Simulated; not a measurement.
Input file:

```yaml
crystal:
  lattice:
    - [3.31, 0.0, 0.0]
    - [-1.655, 2.8665440865, 0.0]
    - [0.0, 0.0, 12.039]
  atoms:
    - { symbol: In, position: [0.0, 0.0, 0.0] }
    - { symbol: In, position: [0.0, 0.0, 0.5] }
    - { symbol: Ga, position: [0.3333333333, 0.6666666667, 0.25] }
    - { symbol: Ga, position: [0.6666666667, 0.3333333333, 0.75] }
    - { symbol: O, position: [0.3333333333, 0.6666666667, 0.0861] }
    - { symbol: O, position: [0.6666666667, 0.3333333333, 0.5861] }
    - { symbol: O, position: [0.3333333333, 0.6666666667, 0.4139] }
    - { symbol: O, position: [0.6666666667, 0.3333333333, 0.9139] }
    - { symbol: O, position: [0.0, 0.0, 0.25] }
    - { symbol: O, position: [0.0, 0.0, 0.75] }
basis:
  ecutwfc: 420
kpoints:
  mp_grid: { grid: [9, 9, 4] }
hamiltonian:
  xc: pbe
scf:
  occupations: { method: gaussian, width: 0.02 }
output:
  forces: true
  stress: true
  eigenvalues: true
relax:
  adjacent_minimum: "off"
  f_tol: 0.01
  max_steps: 40
```

Launched with
```bash
dft run input.yaml --threads 2 --pin off --max-ram 5120MiB --backend cpu --events-out ev --progress --plain --runs-dir out
```

These are results of DFT PBE, scalar-relativistic, plane waves, PAW, not measurements.

From the run's log, abridged:

```
Warning: output.stress: scf.convergence.dr2_threshold = 1e-7 eV (the SCF's general default) is looser than the 1e-9 eV advised for a printed stress (1e-10 eV for each atom of the cell: 10). ...
Pseudopotentials: kind: paw
Pseudopotential: In, paw, valence charge 13, recommended cutoff 420 eV (normal)
Pseudopotential: Ga, paw, valence charge 13, recommended cutoff 420 eV (normal)
Pseudopotential: O, paw, valence charge 6, recommended cutoff 420 eV (normal)
Functional definition: PBE
Crystal: 10 atoms, lattice volume = 114.229 Å³
Basis set: ecut = 420 eV, 2261 PW (Γ), exchange–correlation on 48×48×162 points (8 copies of the dense FFT grid, shifted against one another)
Bands: 54, of which v1, the nominal top of the filled ones, is band 44 counted from 1 (43 counted from 0)
Symmetry: 24 space group operations
Space group: P63/mmc (ITA 194), of the structure as read, at distance tolerance 4.9e-5 Å
k-points: 36 of 324
Initial density: superposition of atomic densities (neutral atoms: chi_scale 0, normalization atom), corrected by the library's trained network
Initial wavefunctions: pseudopotential atomic-orbital guess
Functional: x = pbe(κ = 0.804, μ = 0.21951497), c = pbe(β = 0.06672455)
SCF iter   1: F=—  HF=-22168.254685 eV  |F-HF|=—  |Δ(HF+E_count)|=         —  Δρ=1.65e-3  dr2=5.02e-3  ethr=1.77e-3  ⟨swp⟩=6.8  Hψ=7421  notcnv=0
SCF iter   2: F=—  HF=-22168.254489 eV  |F-HF|=—  |Δ(HF+E_count)|=   1.96e-4  Δρ=8.04e-4  dr2=1.18e-3  ethr=5.71e-6  ⟨swp⟩=2.0  Hψ=4014  notcnv=0  defer=160
SCF iter   3: F=—  HF=-22168.254603 eV  |F-HF|=—  |Δ(HF+E_count)|=   1.14e-4  Δρ=3.32e-4  dr2=2.70e-4  ethr=1.34e-6  ⟨swp⟩=2.1  Hψ=3085  notcnv=0  defer=160
SCF iter   4: F=—  HF=-22168.254567 eV  |F-HF|=—  |Δ(HF+E_count)|=   3.62e-5  Δρ=1.06e-4  dr2=1.18e-5  ethr=3.06e-7  ⟨swp⟩=2.0  Hψ=3005  notcnv=0  defer=160
SCF iter   5: F=-22168.254568 eV  HF=-22168.254568 eV  |F-HF|=3.58e-7  |Δ(HF+E_count)|=   1.00e-6  Δρ=4.35e-5  dr2=2.12e-6  ethr=1.34e-8  ⟨swp⟩=2.5  Hψ=3467  notcnv=0  defer=160
SCF iter   6: F=-22168.254569 eV  HF=-22168.254569 eV  |F-HF|=9.97e-8  |Δ(HF+E_count)|=   8.24e-7  Δρ=1.75e-5  dr2=3.33e-7  ethr=2.41e-9  ⟨swp⟩=7.2  Hψ=7809  notcnv=0
SCF 1 converged in 6 iterations: F = -22168.254569 eV  dr2 = 3.33e-7
relax step   1: F+E_penalty+E_count = -22168.25456897 eV  Δ(F+E_penalty+E_count) = +0.000e0 eV  max|allowed force component| = 4.187e-1 eV/Å  Δτ_max = 0.0000 Å  (6 SCF iters, dr2 threshold 2.50e-6 eV, accepted)
Initial density: handed on by an earlier stage of this run
Initial wavefunctions: those handed on with the density
SCF iter   1: F=—  HF=-22168.268555 eV  |F-HF|=—  |Δ(HF+E_count)|=         —  Δρ=1.07e-3  dr2=1.59e-3  ethr=1.77e-6  ⟨swp⟩=2.0  Hψ=5263  notcnv=0  defer=171
SCF iter   2: F=—  HF=-22168.268290 eV  |F-HF|=—  |Δ(HF+E_count)|=   2.65e-4  Δρ=4.99e-4  dr2=2.80e-4  ethr=1.77e-6  ⟨swp⟩=2.0  Hψ=2272  notcnv=0  defer=171
SCF iter   3: F=—  HF=-22168.268242 eV  |F-HF|=—  |Δ(HF+E_count)|=   4.82e-5  Δρ=2.04e-4  dr2=7.99e-5  ethr=3.18e-7  ⟨swp⟩=2.0  Hψ=2370  notcnv=0  defer=171
SCF iter   4: F=-22168.268224 eV  HF=-22168.268224 eV  |F-HF|=3.76e-7  |Δ(HF+E_count)|=   1.72e-5  Δρ=4.32e-5  dr2=1.33e-6  ethr=1.24e-8  ⟨swp⟩=8.6  Hψ=9281  notcnv=0
SCF 2 converged in 4 iterations: F = -22168.268224 eV  dr2 = 1.33e-6
relax step   2: F+E_penalty+E_count = -22168.26822407 eV  Δ(F+E_penalty+E_count) = -1.366e-2 eV  max|allowed force component| = 1.172e-1 eV/Å  Δτ_max = 0.0127 Å  (4 SCF iters, dr2 threshold 1.10e-5 eV, accepted)
SCF iter   1: F=—  HF=-22168.269409 eV  |F-HF|=—  |Δ(HF+E_count)|=         —  Δρ=4.00e-4  dr2=2.47e-4  ethr=2.66e-6  ⟨swp⟩=2.0  Hψ=4316  notcnv=0  defer=172
SCF iter   2: F=—  HF=-22168.269373 eV  |F-HF|=—  |Δ(HF+E_count)|=   3.60e-5  Δρ=1.91e-4  dr2=4.68e-5  ethr=2.81e-7  ⟨swp⟩=2.1  Hψ=2541  notcnv=0  defer=172
SCF iter   3: F=—  HF=-22168.269364 eV  |F-HF|=—  |Δ(HF+E_count)|=   8.26e-6  Δρ=7.78e-5  dr2=1.32e-5  ethr=5.32e-8  ⟨swp⟩=2.0  Hψ=2333  notcnv=0  defer=172
SCF iter   4: F=-22168.269361 eV  HF=-22168.269362 eV  |F-HF|=3.78e-8  |Δ(HF+E_count)|=   2.89e-6  Δρ=1.80e-5  dr2=2.46e-7  ethr=9.75e-10  ⟨swp⟩=7.6  Hψ=9092  notcnv=0
SCF 3 converged in 4 iterations: F = -22168.269361 eV  dr2 = 2.46e-7
relax step   3: F+E_penalty+E_count = -22168.26936147 eV  Δ(F+E_penalty+E_count) = -1.137e-3 eV  max|allowed force component| = 4.657e-4 eV/Å  Δτ_max = 0.0049 Å  (4 SCF iters, dr2 threshold 8.58e-7 eV, accepted)
SCF iter   1: F=—  HF=-22168.269355 eV  |F-HF|=—  |Δ(HF+E_count)|=         —  Δρ=1.80e-5  dr2=2.45e-7  ethr=2.79e-10  ⟨swp⟩=1.0  Hψ=4824  notcnv=0
SCF iter   2: F=—  HF=-22168.269362 eV  |F-HF|=—  |Δ(HF+E_count)|=   6.22e-6  Δρ=1.02e-5  dr2=1.07e-7  ethr=2.79e-10  ⟨swp⟩=1.0  Hψ=1772  notcnv=0
SCF iter   3: F=-22168.269362 eV  HF=-22168.269362 eV  |F-HF|=1.68e-8  |Δ(HF+E_count)|=   1.61e-8  Δρ=3.45e-6  dr2=1.19e-8  ethr=1.14e-10  ⟨swp⟩=4.0  Hψ=6346  notcnv=0
SCF 4 converged in 3 iterations: F = -22168.269362 eV  dr2 = 1.19e-8
relax step   4: F+E_penalty+E_count = -22168.26936151 eV  Δ(F+E_penalty+E_count) = -3.721e-8 eV  max|allowed force component| = 5.396e-4 eV/Å  Δτ_max = 0.0000 Å  (3 SCF iters, accepted)
SCF converged after 3 iterations
Free energy (F): -22168.269362 eV
Harris-Foulkes:  -22168.269362 eV  (|F-HF|=1.68e-8)
Internal energy: -22168.269362 eV  (E = F + TS)
E sigma→0 (E₀):  -22168.269362 eV
Fermi energy:    9.828148 eV
--- Per-component energies (eV) ---
  E_band       = -0.698706
  E_kinetic    = 1781.145027
  E_local      = -7397.174061  (includes V_loc(G=0)·N_el)
  E_nonlocal   = 1898.716485
  E_hartree    = 3143.545069
  E_xc         = -1006.264040
  E_vxc        = -874.704346  (∫ρ·V_xc dr)
  E_paw        = -13268.868362  (= ΣΔE_a)
  E_vpaw       = -1695.784706  (= ΣTr[D̂ρ^β])
  E_aug_tail   = 0.014371  (compensation charges beyond the density's cutoff)
  E_ewald      = -7319.383849
  E_smearing   =  0.000000  (= −TS)
--- Forces (eV/Å), atoms counted from 1 ---
  atom   1  In     0.00000000     0.00000000     0.00000000
  atom   2  In     0.00000000     0.00000000     0.00000000
  atom   3  Ga     0.00000000     0.00000000     0.00000000
  atom   4  Ga     0.00000000     0.00000000     0.00000000
  atom   5  O      0.00000000     0.00000000    -0.00053958
  atom   6  O      0.00000000     0.00000000    -0.00053958
  atom   7  O      0.00000000     0.00000000     0.00053958
  atom   8  O      0.00000000     0.00000000     0.00053958
  atom   9  O      0.00000000     0.00000000     0.00000000
  atom  10  O      0.00000000     0.00000000     0.00000000
--- Stress (GPa, compression-positive) ---
        9.095182       0.000000       0.000000
        0.000000       9.095182       0.000000
        0.000000       0.000000       8.364385
  P = ⅓ Tr σ = 8.8516 GPa (88.516 kbar)
--- Band table (eV; the first three rows and the last of 36) ---
  k-point 0: bands = ["-9.4652", "-9.1921", "-8.7341", "-8.3334", "-7.5856", "-7.5591", "-4.0163", "-4.0163", "-4.0154", "-4.0154", "-3.6587", "-3.6263", "-3.6263", "-3.5916", "-3.5916", "-3.4210", "-3.4210", "-3.3853", "-3.3853", "-3.2914", "-3.0460", "-3.0176", "-3.0176", "-3.0164", "-3.0164", "-2.8439", "4.1928", "4.6014", "5.3715", "6.3801", "6.8244", "6.8244", "6.9528", "6.9528", "7.2496", "7.8249", "7.8249", "8.0223", "8.0223", "8.4793", "8.4793", "8.5366", "8.5366", "8.7331", "10.6786", "13.0816", "13.1315", "14.5893", "15.1937", "15.8023", "19.6097", "19.6097", "19.9633", "19.9633"]
  k-point 1: bands = ["-9.4373", "-9.2538", "-8.6550", "-8.3815", "-7.5808", "-7.5622", "-4.0161", "-4.0161", "-4.0155", "-4.0155", "-3.6219", "-3.6219", "-3.6162", "-3.5976", "-3.5976", "-3.4149", "-3.4149", "-3.3898", "-3.3898", "-3.3693", "-3.0174", "-3.0174", "-3.0166", "-3.0166", "-2.9920", "-2.8618", "4.2363", "4.5124", "5.5118", "6.1728", "6.8410", "6.8410", "6.9314", "6.9314", "7.5027", "7.8548", "7.8548", "7.9933", "7.9933", "8.4831", "8.4898", "8.4898", "8.5298", "8.5298", "10.9830", "12.3818", "13.7314", "14.4898", "15.2800", "15.7117", "19.6509", "19.6509", "19.8967", "19.8967"]
  k-point 2: bands = ["-9.3593", "-9.3593", "-8.5060", "-8.5060", "-7.5707", "-7.5707", "-4.0158", "-4.0158", "-4.0158", "-4.0158", "-3.6105", "-3.6105", "-3.6105", "-3.6105", "-3.5052", "-3.5052", "-3.4016", "-3.4016", "-3.4016", "-3.4016", "-3.0170", "-3.0170", "-3.0170", "-3.0170", "-2.9141", "-2.9141", "4.3558", "4.3558", "5.8207", "5.8207", "6.8837", "6.8837", "6.8837", "6.8837", "7.9248", "7.9248", "7.9248", "7.9248", "7.9880", "7.9880", "8.5116", "8.5116", "8.5116", "8.5116", "11.6363", "11.6363", "14.1997", "14.1997", "15.4938", "15.4938", "19.7619", "19.7619", "19.7619", "19.7619"]
  k-point 35: bands = ["-8.3930", "-8.3930", "-8.1820", "-8.1820", "-7.9684", "-7.9684", "-3.7614", "-3.7614", "-3.7397", "-3.7397", "-3.6895", "-3.6895", "-3.6462", "-3.6462", "-3.1416", "-3.1416", "-3.1293", "-3.1293", "-3.1165", "-3.1165", "-2.9766", "-2.9766", "-2.5860", "-2.5860", "-2.4761", "-2.4761", "2.8447", "2.8447", "3.9926", "3.9926", "4.0654", "4.0654", "5.5905", "5.5905", "6.2543", "6.2543", "6.2646", "6.2646", "7.9225", "7.9225", "8.5289", "8.5289", "8.6058", "8.6058", "15.9267", "15.9267", "17.1415", "17.1415", "17.7155", "17.7155", "18.8712", "18.8712", "19.5704", "19.5704"]
--- Relaxed structure (4 steps of the walk, 4 accepted, 0 SCFs on fresh bases) ---
  F+E_penalty+E_count = -22168.26936151 eV   max|allowed force component| = 5.396e-4 eV/Å
  atoms:
    - { symbol: In, position: [0.0, 0.0, 0.0] }
    - { symbol: In, position: [0.0, 0.0, 0.5] }
    - { symbol: Ga, position: [0.33333333, 0.66666666, 0.25] }
    - { symbol: Ga, position: [0.66666666, 0.33333333, 0.74999999] }
    - { symbol: O, position: [0.33333333, 0.66666666, 0.08756216] }
    - { symbol: O, position: [0.66666666, 0.33333333, 0.58756216] }
    - { symbol: O, position: [0.33333333, 0.66666666, 0.41243783] }
    - { symbol: O, position: [0.66666666, 0.33333333, 0.91243783] }
    - { symbol: O, position: [0.0, 0.0, 0.25] }
    - { symbol: O, position: [0.0, 0.0, 0.74999999] }
```

The relaxation met its thresholds.

It took 19 s on 2 threads of Arm Neoverse V2, with other jobs on the host, peak memory 0.52 GiB.